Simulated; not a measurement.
# InAs (P6_3mc): notebook

Runs on InAs. Level: r2SCAN+D4. Tasks: single point, equation of state.

All numbers are computed with an electronic-structure code; they aren't measurements. Logs are shortened: lines on timing, memory, paths and dates and some standing lists are left out, and cuts for length are marked.

### 1 Starting point

The structure is hexagonal, space group P6_3mc (No. 186). The conventional cell has a = 4.311 Å, b = 4.311 Å, c = 7.089 Å, α = 90.00°, β = 90.00°, γ = 120.00°. In (site symmetry 3m) has 4 As at 2.64 to 2.65 Å as nearest neighbours. As (site symmetry 3m) has 4 In at 2.64 to 2.65 Å as nearest neighbours.

Measurements of this composition are mostly on another form, of space group No. 216.

### 2 Single point, r2SCAN+D4, 26.82 Å³/atom (volume scaled by 0.94)

The input, input.yaml:

```yaml
crystal:
  lattice:
    - [4.2233872557, 0.0, 0.0]
    - [-2.1116936279, 3.6575606535, 0.0]
    - [0.0, 0.0, 6.9440758818]
  atoms:
    - { symbol: In, position: [0.3333333333, 0.6666666667, 0.00058814] }
    - { symbol: In, position: [0.6666666667, 0.3333333333, 0.50058814] }
    - { symbol: As, position: [0.3333333333, 0.6666666667, 0.37491186] }
    - { symbol: As, position: [0.6666666667, 0.3333333333, 0.87491186] }
hamiltonian:
  xc: r2scan
  pseudopotentials: { kind: paw }
  dispersion: d4
kpoints:
  mp_grid: { grid: [7, 7, 4] }
scf:
  occupations: { method: fermi_dirac, width: 0.05 }
output:
  forces: true
  stress: true
  eigenvalues: true
```

Potentials or basis: built-in PAW.

Launch:

```bash
> dft run input.yaml --threads 2 --pin off --max-ram 5120MiB --backend cpu --events-out ev --progress --plain --runs-dir out
```

The log of the run:

```text
Warning: RAYON_NUM_THREADS=2 ignored (pool sized by the plan → 2); use --threads N
Engine: dft, x86_64-unknown-linux-gnu
Pseudopotentials: kind: paw
Pseudopotential: In, paw, valence charge 13, recommended cutoff 500 eV (meta_gga), In.paw
Pseudopotential: As, paw, valence charge 15, recommended cutoff 500 eV (meta_gga), As.paw
Functional definition: r2SCAN
  parameter k0 = 0.174
  parameter k1 = 0.065
  parameter a1 = 4.9479
  exchange = r2scan_x(k0 = k0, k1 = k1, a1 = a1)
  correlation = r2scan_c
Crystal: 4 atoms, lattice volume = 107.267 Å³
Basis set: ecut = 500 eV, 2743 PW (Γ), exchange–correlation on 128×128×216 points (64 copies of the dense FFT grid, shifted against one another)
Bands: 34, of which v1, the nominal top of the filled ones, is band 28 counted from 1 (27 counted from 0)
Symmetry: 12 space group operations
Space group: P63mc (ITA 186), of the structure as read, at distance tolerance 4.8e-5 Å
k-points: 24 of 196 (time reversal used)
Non-local potential: In, projectors of the file, l = 0: 2, l = 1: 2, l = 2: 2, l = 3: 2
Non-local potential: As, projectors of the file, l = 0: 2, l = 1: 2, l = 2: 3, l = 3: 1
PAW form: soft (Blöchl's): semilocal exchange-correlation on the pseudo side does not see the compensation charge
PAW frozen core: In, regenerated for the run's functional (the file was generated under x = pbe(κ = 0.804, μ = 0.2195149727645171), c = pbe(β = 0.06672455060314922))
PAW frozen core: As, regenerated for the run's functional (the file was generated under x = pbe(κ = 0.804, μ = 0.2195149727645171), c = pbe(β = 0.06672455060314922))
PAW one-centre angular grid: In, 590 points (default); XC on 289 of its mesh's 2783 points in the sphere
PAW one-centre angular grid: As, 590 points (default); XC on 160 Gauss nodes
Initial density: superposition of atomic densities (neutral atoms: chi_scale 0, normalization atom), corrected by the library's trained network
Initial wavefunctions: pseudopotential atomic-orbital guess
Functional: x = r2scan, c = r2scan; τ floored in thin density (d = 2e-4 eV/Å³)
SCF iter   1: F=—  HF=-20954.711361 eV  |F-HF|=—  |Δ(HF+E_count)|=         —  Δρ=6.12e-3  dr2=2.23e-2  dr2_τ=1.91e-2  ethr=1.77e-3  ⟨swp⟩=6.5  Hψ=3573  notcnv=0
preconditioner: auto → Resta (q_TF=auto, 2.448 Å⁻¹)  ε∞=3.1  [insulator: Δε(μ)=0.426 eV  Ē_g=14.905 eV  σ=0.050 eV  W_gap=0.97  n_scr=22 (ndim 8)  ℏωp=21.5 eV  f_vac=0.088  D(μ)=0.01/eV (n_scr^D=0)  ε∞_Penn≈3.1]
SCF iter   2: F=—  HF=-20954.729908 eV  |F-HF|=—  |Δ(HF+E_count)|=   1.85e-2  Δρ=2.55e-3  dr2=4.11e-3  dr2_τ=1.44e-4  ethr=3.98e-5  ⟨swp⟩=2.0  Hψ=1790  notcnv=0  defer=34
SCF iter   3: F=—  HF=-20954.730339 eV  |F-HF|=—  |Δ(HF+E_count)|=   4.31e-4  Δρ=8.84e-4  dr2=7.29e-4  dr2_τ=1.42e-5  ethr=7.34e-6  ⟨swp⟩=2.0  Hψ=1214  notcnv=0  defer=34
SCF iter   4: F=—  HF=-20954.730479 eV  |F-HF|=—  |Δ(HF+E_count)|=   1.40e-4  Δρ=2.27e-4  dr2=5.56e-5  dr2_τ=1.48e-6  ethr=1.30e-6  ⟨swp⟩=3.0  Hψ=1255  notcnv=0  defer=34
SCF iter   5: F=—  HF=-20954.730502 eV  |F-HF|=—  |Δ(HF+E_count)|=   2.30e-5  Δρ=6.51e-5  dr2=5.57e-6  dr2_τ=8.64e-8  ethr=9.93e-8  ⟨swp⟩=2.0  Hψ=1454  notcnv=0  defer=34
SCF iter   6: F=—  HF=-20954.730506 eV  |F-HF|=—  |Δ(HF+E_count)|=   4.48e-6  Δρ=9.67e-6  dr2=1.01e-7  dr2_τ=3.16e-9  ethr=9.94e-9  ⟨swp⟩=2.0  Hψ=1140  notcnv=0  defer=34
SCF iter   7: F=-20954.730506 eV  HF=-20954.730506 eV  |F-HF|=3.22e-9  |Δ(HF+E_count)|=   9.11e-8  Δρ=2.25e-6  dr2=5.74e-9  dr2_τ=3.09e-10  ethr=1.79e-10  ⟨swp⟩=8.8  Hψ=3583  notcnv=0
SCF 1 converged in 7 iterations: F = -20954.730506 eV  dr2 = 5.74e-9
SCF converged after 7 iterations
Free energy (F): -20954.730506 eV
Harris-Foulkes:  -20954.730506 eV  (|F-HF|=3.22e-9)
Internal energy: -20954.730427 eV  (E = F + TS)
E sigma→0 (E₀):  -20954.730467 eV
Entropy (-TS):   -0.000079 eV (-0.020 meV/atom)
Fermi energy:    8.339275 eV
--- Per-component energies (eV) ---
  E_band       = -640.951889
  E_kinetic    = 695.775547
  E_local      = -6489.993296  (includes V_loc(G=0)·N_el)
  E_nonlocal   = -603.850843
  E_hartree    = 3152.830720
  E_xc         = -551.141921
  E_vxc        = -383.242579  (∫ρ·V_xc dr)
  E_paw        = -12066.405245  (= ΣΔE_a)
  E_vpaw       = -188.836751  (= ΣTr[D̂ρ^β])
  E_aug_tail   = 0.000004  (compensation charges beyond the density's cutoff)
  E_vtau       = 23.530922  (kinetic-family band-sum trace: ∫τ·v_τ [+ j·A + Jᵃ·Aᵃ] dr)
  E_ewald      = -5090.473882
  E_disp       = -0.487788  (pairwise vdW)
  E_core_change = -0.983724  (= ΣΔE_core)
  E_smearing   = -0.000079  (= −TS)
  E_closure    = -0.000000  (closes the sum)
  Σ components = -20954.730506   (vs F -20954.730506, Δ=0.00e0)
--- Forces (eV/Å), atoms counted from 1 ---
  atom   1  In     0.00000000     0.00000000     0.01938236
  atom   2  In    -0.00000000    -0.00000000     0.01938236
  atom   3  As     0.00000000     0.00000000    -0.01938133
  atom   4  As     0.00000000    -0.00000000    -0.01938133
  max |Σ_I F_I| component: 2.05e-6 eV/Å
--- Stress (GPa, compression-positive) ---
        3.371517       0.000000       0.000000
        0.000000       3.371517      -0.000000
        0.000000       0.000000       3.289061
  P = ⅓ Tr σ = 3.3440 GPa (33.440 kbar)
--- Band table (eV; the first three rows and the last of 24) ---
  k-point 0: bands = ["-27.5909", "-27.5908", "-27.5880", "-27.5880", "-27.5880", "-27.5880", "-27.5776", "-27.5776", "-27.5772", "-27.5772", "-7.0806", "-6.9296", "-6.9239", "-6.9239", "-6.8990", "-6.8990", "-6.7906", "-6.7906", "-6.7646", "-6.7646", "-4.4786", "-2.8379", "1.9823", "6.9553", "6.9553", "7.9520", "8.0837", "8.0837", "8.5550", "9.2478", "12.2075", "12.2075", "12.5299", "13.8823"]
  k-point 1: bands = ["-27.5908", "-27.5908", "-27.5880", "-27.5880", "-27.5880", "-27.5880", "-27.5776", "-27.5776", "-27.5772", "-27.5772", "-7.0603", "-6.9539", "-6.9209", "-6.9209", "-6.9032", "-6.9032", "-6.7862", "-6.7862", "-6.7678", "-6.7678", "-4.3007", "-3.1796", "2.6520", "6.1992", "7.0935", "7.0935", "7.8830", "7.8830", "9.4147", "9.8280", "12.3910", "12.3910", "12.4383", "13.5241"]
  k-point 2: bands = ["-27.5908", "-27.5908", "-27.5880", "-27.5880", "-27.5880", "-27.5880", "-27.5774", "-27.5774", "-27.5774", "-27.5774", "-7.0090", "-7.0090", "-6.9127", "-6.9127", "-6.9127", "-6.9127", "-6.7764", "-6.7764", "-6.7764", "-6.7764", "-3.8115", "-3.8115", "4.2355", "4.2355", "7.4584", "7.4584", "7.4584", "7.4584", "9.8408", "9.8408", "12.8839", "12.8839", "12.8839", "12.8839"]
  k-point 23: bands = ["-27.5905", "-27.5905", "-27.5880", "-27.5880", "-27.5879", "-27.5879", "-27.5773", "-27.5773", "-27.5771", "-27.5771", "-7.1091", "-7.1091", "-6.8697", "-6.8697", "-6.8644", "-6.8644", "-6.7876", "-6.7876", "-6.7753", "-6.7753", "-2.4190", "-2.4190", "2.1322", "2.1322", "4.7861", "4.7861", "6.4173", "6.4173", "10.6701", "10.6701", "13.0274", "13.0274", "13.9113", "13.9113"]
```

Run time: 5.4 s. Hardware: 2 threads of INTEL XEON PLATINUM 8581C at 2.10GHz (Emerald Rapids), shared host; peak memory 0.65 GiB.

What came out:

```
Free energy            : -20954.7305 eV
Pressure               : 3.3 GPa
Largest force          : 0.019 eV/Å
Band gap on the k mesh : 0.47 eV, direct
```

Caveat: odd divisions of the mesh miss points on the zone boundary, where band edges often lie, so the gap on the mesh can be too wide; spin-orbit coupling is left out, which moves the levels of the heavy elements; the PAW data sets come from PBE, with cores solved anew for the run's functional, which leaves a small shift of forces and pressure.

### 3 Single point, r2SCAN+D4, 27.39 Å³/atom (volume scaled by 0.96)

Changes to input.yaml since step 2:

```diff
@@ -2,5 +2,5 @@
   lattice:
-    - [4.2233872557, 0.0, 0.0]
-    - [-2.1116936279, 3.6575606535, 0.0]
-    - [0.0, 0.0, 6.9440758818]
+    - [4.2531303995, 0.0, 0.0]
+    - [-2.1265651998, 3.6833189715, 0.0]
+    - [0.0, 0.0, 6.9929794359]
   atoms:
```

Potentials or basis: built-in PAW.

Launch:

```bash
> dft run input.yaml --threads 2 --pin off --max-ram 5120MiB --backend cpu --events-out ev --progress --plain --runs-dir out
```

It took 6 s on 2 threads of INTEL XEON PLATINUM 8581C at 2.10GHz (Emerald Rapids), shared host; peak memory 0.65 GiB.

It converged, with:

* Free energy: -20954.7673 eV
* Pressure: 1.9 GPa
* Largest force: 0.013 eV/Å
* Band gap on the k mesh: 0.35 eV, direct

Caveat: odd divisions of the mesh miss points on the zone boundary, where band edges often lie, so the gap on the mesh can be too wide; spin-orbit coupling is left out, which moves the levels of the heavy elements; the PAW data sets come from PBE, with cores solved anew for the run's functional, which leaves a small shift of forces and pressure.

### 4 Single point, r2SCAN+D4, 27.96 Å³/atom (volume scaled by 0.98)

Changes to input.yaml since step 3:

```diff
@@ -2,5 +2,5 @@
   lattice:
-    - [4.2531303995, 0.0, 0.0]
-    - [-2.1265651998, 3.6833189715, 0.0]
-    - [0.0, 0.0, 6.9929794359]
+    - [4.2824632602, 0.0, 0.0]
+    - [-2.1412316301, 3.7087219741, 0.0]
+    - [0.0, 0.0, 7.0412084043]
   atoms:
@@ -22 +22,5 @@
   eigenvalues: true
+  write_density: true
+  write_potential: true
+  elf: true
+  volumetric_format: npy
```

Launch:

```bash
> dft run input.yaml --threads 2 --pin off --max-ram 5120MiB --backend cpu --events-out ev --progress --plain --runs-dir out
```

It took 7 s on 2 threads of INTEL XEON PLATINUM 8581C at 2.10GHz (Emerald Rapids), shared host; peak memory 0.65 GiB.

The run converged. Its results:

```yaml
Free_energy: -20954.7840 eV
Pressure: 0.5 GPa
Largest_force: 0.007 eV/Å
Band_gap_on_the_k_mesh: 0.24 eV, direct
```

Caveat: odd divisions of the mesh miss points on the zone boundary, where band edges often lie, so the gap on the mesh can be too wide; spin-orbit coupling is left out, which moves the levels of the heavy elements; the PAW data sets come from PBE, with cores solved anew for the run's functional, which leaves a small shift of forces and pressure.

### 5 Single point, r2SCAN+D4, 28.53 Å³/atom

Changes to input.yaml since step 4:

```diff
@@ -2,5 +2,5 @@
   lattice:
-    - [4.2824632602, 0.0, 0.0]
-    - [-2.1412316301, 3.7087219741, 0.0]
-    - [0.0, 0.0, 7.0412084043]
+    - [4.3113997005, 0.0, 0.0]
+    - [-2.1556998503, 3.7337816665, 0.0]
+    - [0.0, 0.0, 7.08878558]
   atoms:
@@ -22,5 +22 @@
   eigenvalues: true
-  write_density: true
-  write_potential: true
-  elf: true
-  volumetric_format: npy
```

Launch:

```bash
> dft run input.yaml --threads 2 --pin off --max-ram 5120MiB --backend cpu --events-out ev --progress --plain --runs-dir out
```

Run time: 5.6 s. Hardware: 2 threads of INTEL XEON PLATINUM 8581C at 2.10GHz (Emerald Rapids), shared host; peak memory 0.65 GiB.

It converged, with:

- Free energy: -20954.7830 eV
- Pressure: -0.6 GPa
- Band gap on the k mesh: 0.13 eV, direct

Caveat: odd divisions of the mesh miss points on the zone boundary, where band edges often lie, so the gap on the mesh can be too wide; spin-orbit coupling is left out, which moves the levels of the heavy elements; the PAW data sets come from PBE, with cores solved anew for the run's functional, which leaves a small shift of forces and pressure.

### 6 Single point, r2SCAN+D4, 29.10 Å³/atom (volume scaled by 1.02)

Changes to input.yaml since step 5:

```diff
@@ -2,5 +2,5 @@
   lattice:
-    - [4.3113997005, 0.0, 0.0]
-    - [-2.1556998503, 3.7337816665, 0.0]
-    - [0.0, 0.0, 7.08878558]
+    - [4.3399528485, 0.0, 0.0]
+    - [-2.1699764243, 3.758509418, 0.0]
+    - [0.0, 0.0, 7.135732548]
   atoms:
```

Potentials or basis: built-in PAW.

Launch:

```bash
> dft run input.yaml --threads 2 --pin off --max-ram 5120MiB --backend cpu --events-out ev --progress --plain --runs-dir out
```

It took 5.9 s on 2 threads of INTEL XEON PLATINUM 8581C at 2.10GHz (Emerald Rapids), shared host; peak memory 0.64 GiB.

It converged, with:

```yaml
Free_energy: -20954.7662 eV
Pressure: -1.7 GPa
Band_gap_on_the_k_mesh: none (metal or under the smearing width)
```

Caveat: pairwise dispersion overbinds metals, which lowers pressure and volume; the PAW data sets come from PBE, with cores solved anew for the run's functional, which leaves a small shift of forces and pressure.

### 7 Single point, r2SCAN+D4, 29.67 Å³/atom (volume scaled by 1.04)

Changes to input.yaml since step 6:

```diff
@@ -2,5 +2,5 @@
   lattice:
-    - [4.3399528485, 0.0, 0.0]
-    - [-2.1699764243, 3.758509418, 0.0]
-    - [0.0, 0.0, 7.135732548]
+    - [4.3681351502, 0.0, 0.0]
+    - [-2.1840675751, 3.7829160072, 0.0]
+    - [0.0, 0.0, 7.182069772]
   atoms:
```

Launch:

```bash
> dft run input.yaml --threads 2 --pin off --max-ram 5120MiB --backend cpu --events-out ev --progress --plain --runs-dir out
```

It took 5.6 s on 2 threads of INTEL XEON PLATINUM 8581C at 2.10GHz (Emerald Rapids), shared host; peak memory 0.64 GiB.

The run converged. Its results:

```yaml
Free_energy: -20954.7354 eV
Pressure: -2.6 GPa
Largest_force: 0.004 eV/Å
Band_gap_on_the_k_mesh: none (metal or under the smearing width)
```

Caveat: pairwise dispersion overbinds metals, which lowers pressure and volume; the PAW data sets come from PBE, with cores solved anew for the run's functional, which leaves a small shift of forces and pressure.

### 8 Single point, r2SCAN+D4, 30.24 Å³/atom (volume scaled by 1.06)

Changes to input.yaml since step 7:

```diff
@@ -2,5 +2,5 @@
   lattice:
-    - [4.3681351502, 0.0, 0.0]
-    - [-2.1840675751, 3.7829160072, 0.0]
-    - [0.0, 0.0, 7.182069772]
+    - [4.3959584172, 0.0, 0.0]
+    - [-2.1979792087, 3.8070116633, 0.0]
+    - [0.0, 0.0, 7.2278166728]
   atoms:
```

Launch:

```bash
> dft run input.yaml --threads 2 --pin off --max-ram 5120MiB --backend cpu --events-out ev --progress --plain --runs-dir out
```

Wall time 5.6 s (2 threads of INTEL XEON PLATINUM 8581C at 2.10GHz (Emerald Rapids), shared host); peak memory 0.71 GiB.

It converged, with:

```yaml
Free_energy: -20954.6921 eV
Pressure: -3.5 GPa
Largest_force: 0.007 eV/Å
Band_gap_on_the_k_mesh: none (metal or under the smearing width)
```

Caveat: pairwise dispersion overbinds metals, which lowers pressure and volume; the PAW data sets come from PBE, with cores solved anew for the run's functional, which leaves a small shift of forces and pressure.

### 9 Equation of state, r2SCAN+D4

Potentials or basis: built-in PAW.

This step only gathers the single runs of the series.

What came out:

```
Equilibrium volume                        : 28.21 Å³/atom
Bulk modulus at fixed shape and positions : 58 GPa
Pressure derivative of the bulk modulus   : 4.9
```

Energy against volume, from the lowest point:
```tsv
volume (Å³/atom)	energy (meV/atom)
26.817	13.38
27.387	4.18
27.958	0.00
28.529	0.27
29.099	4.46
29.670	12.15
30.240	22.98
```

Caveat: the cell was scaled at fixed shape and fractional positions, which overstates the stiffness of a crystal with free parameters, most of all of layers and chains; the PAW data sets were made with another functional, which shifts forces and pressure a little.
